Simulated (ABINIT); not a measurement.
# HfS3 (P2_1/m) in ABINIT: reference runs

Reference runs on HfS3: the cell as given.

Program: ABINIT 10.8.3 (patched build). These are calculated values, not measurements. Logs are shortened: lines on timing, memory, paths and dates and some standing lists are left out, and cuts for length are marked. The log counts tension as positive stress, the text compression.

### Step 1. The crystal as given

The structure is monoclinic, space group P2_1/m (No. 11). The conventional cell has a = 5.134 Å, b = 3.599 Å, c = 9.169 Å, α = 90.00°, β = 97.56°, γ = 90.00°. Around Hf (site symmetry m) lie 8 S at 2.58 to 2.72 Å. S (site symmetry m) has 1 S at 2.07 Å as nearest neighbours. S (site symmetry m) has 4 Hf at 2.58 to 2.72 Å as nearest neighbours. S (site symmetry m) is surrounded by 1 S at 2.07 Å.

The cell is a database's computed one.

### Step 2. Single point, PBE

Contents of run.abi:

```
pp_dirpath "./"
pseudos "Hf.GGA_PBE-JTH.xml, S.GGA_PBE-JTH.xml"

structure "poscar:POSCAR"
natom 8
chkprim 0
chksymtnons 0
tolsym 1.0e-6

ecut 544.227725 eV
pawecutdg 40.0
pawxcdev 0

kptopt 1
ngkpt 5 7 3
nshiftk 1
shiftk 0.0 0.0 0.0

ixc 11

nband 36
occopt 3
tsmear 0.05 eV

nstep 100
tolvrs 1.0e-9

iomode 3
prtwf 0
prteig 0
prtebands 0
enunit 2
prtden 1
prtvha 1
prtvclmb 1
prtpot 1
```

Contents of POSCAR:

```
HfS3
1.0
    5.1340115123      0.0000000000      0.0000000000
    0.0000000000      3.5988844500      0.0000000000
   -1.2058819440      0.0000000000      9.0894540011
Hf S
2 6
Direct
    0.7144151500      0.2500000000      0.3486404600  Hf
    0.2855848500      0.7500000000      0.6513595400  Hf
    0.4728427800      0.7500000000      0.1780485500  S
    0.5271572200      0.2500000000      0.8219514500  S
    0.7622976400      0.7500000000      0.5519010100  S
    0.2377023600      0.2500000000      0.4480989900  S
    0.1242709600      0.2500000000      0.8218152200  S
    0.8757290400      0.7500000000      0.1781847800  S
```

Potentials or basis: JTH PAW PBE v2.0.

The run is started by

```console
mpirun --bind-to none -np 4 abinit run.abi > log 2>&1
```

run.abo:

```text
.Version 10.8.3 of ABINIT
 Symmetries : space group P2_1/m (# 11); Bravais mP (primitive monocl.)
================================================================================
 Values of the parameters that define the memory need of the present run
     intxc =       0    ionmov =       0      iscf =      17    lmnmax =      18
     lnmax =       6     mgfft =      72  mpssoang =       3    mqgrid =    4891
     natom =       8  nloc_mem =       2    nspden =       1   nspinor =       1
    nsppol =       1      nsym =       4    n1xccc =       1    ntypat =       2
    occopt =       3   xclevel =       2
       mpw =        4863          nfft =       86400          nkpt =          32
Pmy_natom=         2
 PAW method is used; the additional fine FFT grid is defined by:
   mgfftf=       100    nfftf =    240000
================================================================================
================================================================================

--------------------------------------------------------------------------------
------------- Echo of variables that govern the present computation ------------
--------------------------------------------------------------------------------
 -outvars: echo values of preprocessed input variables --------
            acell      1.0000000000E+00  1.0000000000E+00  1.0000000000E+00 Bohr
              amu      1.78490000E+02  3.20660000E+01
          chkprim           0
      chksymtnons           0
             ecut      2.00000000E+01 Hartree
           enunit           2
              ixc          11
         kptrlatt        5    0    0      0    7    0      0    0    3
          kptrlen      4.76063418E+01
            natom           8
            nband          36
            ngfft          40      30      72
          ngfftdg          60      40     100
             nkpt          32
            nstep         100
             nsym           4
           ntypat           2
           occopt           3
        pawecutdg      4.00000000E+01 Hartree
         pawxcdev           0
        prtebands           0
           prteig           0
           prtpot           1
         prtvclmb           1
           prtvha           1
            prtwf           0
            rprim      9.7018756855E+00  0.0000000000E+00  0.0000000000E+00
                       0.0000000000E+00  6.8009059693E+00  0.0000000000E+00
                      -2.2787866143E+00  0.0000000000E+00  1.7176578696E+01
          spgroup          11
           tolsym      1.00000000E-06
           tolvrs      1.00000000E-09
           tsmear      1.83746611E-03 Hartree
            typat      1  1  2  2  2  2  2  2
           useylm           1
           xangst      3.2473963690E+00  8.9972111250E-01  3.1689514241E+00
                       6.8073319930E-01  2.6991633375E+00  5.9205025770E+00
                       2.2128747444E+00  2.6991633375E+00  1.6183641052E+00
                       1.7152548239E+00  8.9972111250E-01  7.4710898959E+00
                       3.2481173967E+00  2.6991633375E+00  5.0164788436E+00
                       6.8001217158E-01  8.9972111250E-01  4.0729751575E+00
                      -3.5300359582E-01  8.9972111250E-01  7.4698516396E+00
                       4.2811331641E+00  2.6991633375E+00  1.6196023615E+00
            xcart      6.1366897597E+00  1.7002264923E+00  5.9884502978E+00
                       1.2863993115E+00  5.1006794770E+00  1.1188128398E+01
                       4.1817272179E+00  5.1006794770E+00  3.0582649308E+00
                       3.2413618533E+00  1.7002264923E+00  1.4118313765E+01
                       6.1380523046E+00  5.1006794770E+00  9.4797711307E+00
                       1.2850367666E+00  1.7002264923E+00  7.6968075654E+00
                      -6.6708011756E-01  1.7002264923E+00  1.4115973800E+01
                       8.0901691887E+00  5.1006794770E+00  3.0606048961E+00
             xred      7.1441515000E-01  2.5000000000E-01  3.4864046000E-01
                       2.8558485000E-01  7.5000000000E-01  6.5135954000E-01
                       4.7284278000E-01  7.5000000000E-01  1.7804855000E-01
                       5.2715722000E-01  2.5000000000E-01  8.2195145000E-01
                       7.6229764000E-01  7.5000000000E-01  5.5190101000E-01
                       2.3770236000E-01  2.5000000000E-01  4.4809899000E-01
                       1.2427096000E-01  2.5000000000E-01  8.2181522000E-01
                       8.7572904000E-01  7.5000000000E-01  1.7818478000E-01
            znucl       72.00000   16.00000

================================================================================
[... 176 lines left out ...]
    2     -0.00003155488696    -0.00000000000000    -0.00130913741937
    3     -0.00749866953617     0.00000000000000    -0.00098029312485
    4      0.00749866953617    -0.00000000000000     0.00098029312485
    5     -0.00016781953390    -0.00000000000000     0.00260435299406
    6      0.00016781953390    -0.00000000000000    -0.00260435299406
    7     -0.00754973911564    -0.00000000000000     0.00116417787465
    8      0.00754973911564    -0.00000000000000    -0.00116417787465
 frms,max,avg= 3.2154645E-03 7.5497391E-03   0.000E+00  0.000E+00  0.000E+00 h/b

 cartesian forces (eV/Angstrom) at end:
    1      0.00162261752741    -0.00000000000000     0.06731855276016
    2     -0.00162261752741    -0.00000000000000    -0.06731855276016
    3     -0.38559709113332     0.00000000000000    -0.05040869924670
    4      0.38559709113332    -0.00000000000000     0.05040869924670
    5     -0.00862962740180    -0.00000000000000     0.13392121548352
    6      0.00862962740180    -0.00000000000000    -0.13392121548352
    7     -0.38822319449652    -0.00000000000000     0.05986443326512
    8      0.38822319449652    -0.00000000000000    -0.05986443326512
 frms,max,avg= 1.6534583E-01 3.8822319E-01   0.000E+00  0.000E+00  0.000E+00 e/A
 length scales=  1.000000000000  1.000000000000  1.000000000000 bohr
              =  0.529177210544  0.529177210544  0.529177210544 angstroms
 Fermi (or HOMO) energy (hartree) =   0.11806   Average Vxc (hartree)=  -0.36549
 Eigenvalues (hartree) for nkpt=  32  k points:
 kpt#   1, nband= 36, wtk=  0.00952, kpt=  0.0000  0.0000  0.0000 (reduced coord)
  -2.17299   -2.17297   -1.02384   -1.02284   -1.01936   -1.01910   -1.01683   -1.01614
  -0.46121   -0.45186   -0.36897   -0.32143   -0.27396   -0.27335   -0.11647   -0.10590
  -0.08328   -0.06939   -0.06504   -0.03234   -0.02753    0.00835    0.02191    0.05669
   0.07357    0.07981    0.08130    0.08598    0.09140    0.09613    0.13981    0.16383
   0.23536    0.23801    0.24681    0.25771
      occupation numbers for kpt#   1
   2.00000    2.00000    2.00000    2.00000    2.00000    2.00000    2.00000    2.00000
   2.00000    2.00000    2.00000    2.00000    2.00000    2.00000    2.00000    2.00000
   2.00000    2.00000    2.00000    2.00000    2.00000    2.00000    2.00000    2.00000
   2.00000    2.00000    2.00000    2.00000    2.00000    1.99999    0.00001    0.00000
   0.00000    0.00000    0.00000    0.00000
 prteigrs : prtvol=0 or 1, do not print more k-points.

 Fermi (or HOMO) energy (eV) =   3.21256   Average Vxc (eV)=  -9.94562
 Eigenvalues (   eV  ) for nkpt=  32  k points:
 kpt#   1, nband= 36, wtk=  0.00952, kpt=  0.0000  0.0000  0.0000 (reduced coord)
 -59.13019  -59.12942  -27.86005  -27.83284  -27.73821  -27.73106  -27.66945  -27.65048
 -12.55009  -12.29572  -10.04030   -8.74643   -7.45496   -7.43837   -3.16945   -2.88174
  -2.26615   -1.88828   -1.76991   -0.87995   -0.74906    0.22714    0.59625    1.54262
   2.00205    2.17176    2.21232    2.33954    2.48717    2.61582    3.80435    4.45806
   6.40460    6.47645    6.71606    7.01257
 prteigrs : prtvol=0 or 1, do not print more k-points.

--- !EnergyTerms
iteration_state     : {dtset: 1, }
comment             : Components of total free energy in Hartree
kinetic             :  3.74482372036888E+01
hartree             :  4.11996896093827E+01
xc                  : -4.03044313174451E+01
Ewald energy        : -1.10376537249911E+02
psp_core            :  1.08564157912293E+01
local_psp           : -7.38821033784648E+01
PAW spherical_terms : -2.73055961222973E+01
internal            : -1.62364325463817E+02
'-kT*entropy'       : -4.77581308982398E-08
total_energy        : -1.62364325511575E+02
total_energy_eV     : -4.41815837406366E+03
...

--- !EnergyTermsDC
iteration_state     : {dtset: 1, }
comment             : '"Double-counting" decomposition of free energy'
band_energy         : -2.53576360368223E+01
Ewald energy        : -1.10376537249911E+02
psp_core            :  1.08564157912293E+01
xc_dc               : -5.07936425433053E+01
PAW spherical_terms :  1.33070716011758E+01
internal            : -1.62364328437633E+02
'-kT*entropy'       : -4.77581308982398E-08
total_energy_dc     : -1.62364328485391E+02
total_energy_dc_eV  : -4.41815845498531E+03
...

--- !EnergyTermsWithPAWCore
iteration_state     : {dtset: 1, }
comment             : 'Components of total free energy, including PAW core contributions'
Total energy        : -3.25525015939513E+04
Total energy DC     : -3.25525015969252E+04
Total energy (eV)   : -8.85798694145922E+05
Total energy DC (eV): -8.85798694226844E+05
...

 Cartesian components of stress tensor (hartree/bohr^3)
  sigma(1 1)= -6.53045777E-05  sigma(3 2)=  0.00000000E+00
  sigma(2 2)= -4.83258350E-05  sigma(3 1)= -8.22245336E-07
  sigma(3 3)= -5.54135709E-05  sigma(2 1)=  0.00000000E+00

-Cartesian components of stress tensor (GPa)         [Pressure=  1.6578E+00 GPa]
- sigma(1 1)= -1.92132701E+00  sigma(3 2)=  0.00000000E+00
- sigma(2 2)= -1.42179515E+00  sigma(3 1)= -2.41912930E-02
- sigma(3 3)= -1.63032354E+00  sigma(2 1)=  0.00000000E+00

== END DATASET(S) ==============================================================
================================================================================

 -outvars: echo values of variables after computation  --------
            acell      1.0000000000E+00  1.0000000000E+00  1.0000000000E+00 Bohr
           etotal     -1.6236432849E+02
            fcart      3.1554886957E-05 -9.2794802196E-31  1.3091374194E-03
                      -3.1554886957E-05 -9.2794802196E-31 -1.3091374194E-03
                      -7.4986695362E-03  6.4956361538E-30 -9.8029312485E-04
                       7.4986695362E-03 -9.2794802196E-31  9.8029312485E-04
                      -1.6781953390E-04 -9.2794802196E-31  2.6043529941E-03
                       1.6781953390E-04 -9.2794802196E-31 -2.6043529941E-03
                      -7.5497391156E-03 -9.2794802196E-31  1.1641778746E-03
                       7.5497391156E-03 -9.2794802196E-31 -1.1641778746E-03
            rprim      9.7018756855E+00  0.0000000000E+00  0.0000000000E+00
                       0.0000000000E+00  6.8009059693E+00  0.0000000000E+00
                      -2.2787866143E+00  0.0000000000E+00  1.7176578696E+01
           strten     -6.5304577742E-05 -4.8325835031E-05 -5.5413570884E-05
                       0.0000000000E+00 -8.2224533601E-07  0.0000000000E+00
           xangst      3.2473963690E+00  8.9972111250E-01  3.1689514241E+00
                       6.8073319930E-01  2.6991633375E+00  5.9205025770E+00
                       2.2128747444E+00  2.6991633375E+00  1.6183641052E+00
                       1.7152548239E+00  8.9972111250E-01  7.4710898959E+00
                       3.2481173967E+00  2.6991633375E+00  5.0164788436E+00
                       6.8001217158E-01  8.9972111250E-01  4.0729751575E+00
                      -3.5300359582E-01  8.9972111250E-01  7.4698516396E+00
                       4.2811331641E+00  2.6991633375E+00  1.6196023615E+00
             xred      7.1441515000E-01  2.5000000000E-01  3.4864046000E-01
                       2.8558485000E-01  7.5000000000E-01  6.5135954000E-01
                       4.7284278000E-01  7.5000000000E-01  1.7804855000E-01
                       5.2715722000E-01  2.5000000000E-01  8.2195145000E-01
                       7.6229764000E-01  7.5000000000E-01  5.5190101000E-01
                       2.3770236000E-01  2.5000000000E-01  4.4809899000E-01
                       1.2427096000E-01  2.5000000000E-01  8.2181522000E-01
                       8.7572904000E-01  7.5000000000E-01  1.7818478000E-01
 Calculation completed.
```

Wall time 86 s (4 MPI ranks of Arm Neoverse V1, shared host); peak memory 0.76 GiB.

Results:

| Property | Result |
| --- | --- |
| Free energy | -4418.1585 eV |
| Pressure | 1.7 GPa |
| Largest force | 0.393 eV/Å |
| Band gap on the k mesh | 1.12 eV, indirect (least direct gap 1.15 eV) |
| Valence electrons inside the program's atomic spheres | Hf 9.42; S 3.59, 3.63, 3.60 |

Forces in eV/Å, atoms in the order of the input:
```
Hf   0.002  0.000  0.067
Hf  -0.002  0.000 -0.067
S   -0.386  0.000 -0.050
S    0.386  0.000  0.050
S   -0.009  0.000  0.134
S    0.009  0.000 -0.134
S   -0.388  0.000  0.060
S    0.388  0.000 -0.060
```

Stress tensor (GPa, compression positive):
```
1.92 0.00 0.02
0.00 1.42 0.00
0.02 0.00 1.63
```

Levels at points of the mesh, in eV from the valence-band top:
| k point | band 26 | band 27 | band 28 | band 29 | band 30 | band 31 | band 32 | band 33 | band 34 | band 35 |
| --- | --- | --- | --- | --- | --- | --- | --- | --- | --- | --- |
| (0.00, 0.00, 0.00) | -0.45 | -0.41 | -0.29 | -0.14 | -0.01 | 1.18 | 1.83 | 3.78 | 3.85 | 4.09 |

Caveat: spin-orbit coupling is left out, which moves the levels of the heavy elements; an odd mesh through Γ misses points on the zone boundary, where band edges often lie; this functional lacks dispersion, which binds the layers, so the pressure and a relaxed spacing across them are unreliable.

### Step 3. Single point, PBE

Contents of run.py:

```python
import json, os
import numpy as np
from ase.units import GPa
from ase.calculators.abinit import Abinit, AbinitProfile
from ase.io import read

atoms = read('HfS3.xyz')

profile = AbinitProfile(command='mpirun --bind-to none -np 4 abinit', pp_paths=[os.path.abspath('pseudos')])
params = dict(
    pps='pawxml', xc='PBE',
    chksymtnons=0,
    tolsym=1e-06,
    ecut=544.2277,
    pawecutdg=1088.4554,
    pawxcdev=0,
    kptopt=1,
    ngkpt=[5, 7, 3],
    nshiftk=1,
    shiftk=[0.0, 0.0, 0.0],
    ixc=11,
    nband=36,
    occopt=3,
    tsmear=0.05,
    nstep=100,
    tolvrs=1e-09,
    prtwf=0,
    prtden=0,
)

atoms.calc = Abinit(profile=profile, directory='run', **params)
energy = atoms.get_potential_energy()
forces = atoms.get_forces()
stress = atoms.get_stress()
print(f'energy {energy:.6f} eV')
print('forces (eV/A)')
print(np.round(forces, 5))
print('stress (GPa, Voigt, tension positive)', np.round(stress / GPa, 4))
json.dump(dict(energy=energy, forces=forces.tolist(), stress=stress.tolist(), cell=atoms.cell.tolist(), frac=atoms.get_scaled_positions(wrap=False).tolist()), open('results.json', 'w'))
```

Contents of HfS3.xyz:

```xyz
8
Lattice="5.1340115123 0.0000000000 0.0000000000 0.0000000000 3.5988844500 0.0000000000 -1.2058819440 0.0000000000 9.0894540011" Properties=species:S:1:pos:R:3 pbc="T T T"
Hf     3.2473963690      0.8997211125      3.1689514241
Hf     0.6807331993      2.6991633375      5.9205025770
S      2.2128747444      2.6991633375      1.6183641052
S      1.7152548239      0.8997211125      7.4710898959
S      3.2481173967      2.6991633375      5.0164788436
S      0.6800121716      0.8997211125      4.0729751575
S     -0.3530035958      0.8997211125      7.4698516396
S      4.2811331641      2.6991633375      1.6196023615
```

Potentials or basis: JTH PAW PBE v2.0.

The run is started by

```console
python run.py
```

Wall time 87 s (4 threads of Arm Neoverse V1, shared host); peak memory 0.72 GiB.

Results (log left out):

* Free energy: -4418.1585 eV
* Pressure: 1.7 GPa
* Largest force: 0.393 eV/Å
* Band gap on the k mesh: 1.12 eV, indirect (least direct gap 1.15 eV)
* Valence electrons inside the program's atomic spheres: Hf 9.42; S 3.59, 3.63, 3.60

Forces in eV/Å, atoms in the order of the input:
```
Hf   0.002  0.000  0.067
Hf  -0.002  0.000 -0.067
S   -0.386  0.000 -0.050
S    0.386  0.000  0.050
S   -0.009  0.000  0.134
S    0.009  0.000 -0.134
S   -0.388  0.000  0.060
S    0.388  0.000 -0.060
```

Stress tensor (GPa, compression positive):
```
1.92 0.00 0.02
0.00 1.42 0.00
0.02 0.00 1.63
```

Levels at points of the mesh, in eV from the valence-band top:
| k point | band 27 | band 28 | band 29 | band 30 | band 31 | band 32 | band 33 | band 34 |
| --- | --- | --- | --- | --- | --- | --- | --- | --- |
| (0.00, 0.00, 0.00) | -0.41 | -0.29 | -0.14 | -0.01 | 1.18 | 1.83 | 3.78 | 3.85 |

Caveat: spin-orbit coupling is left out, which moves the levels of the heavy elements; an odd mesh through Γ misses points on the zone boundary, where band edges often lie; this functional lacks dispersion, which binds the layers, so the pressure and a relaxed spacing across them are unreliable.

### Step 4. How close it comes

Step 2. The gap isn't set beside the measured one, since this odd mesh misses points on the zone boundary.

Step 3. The gap isn't set beside the measured one, since this odd mesh misses points on the zone boundary.
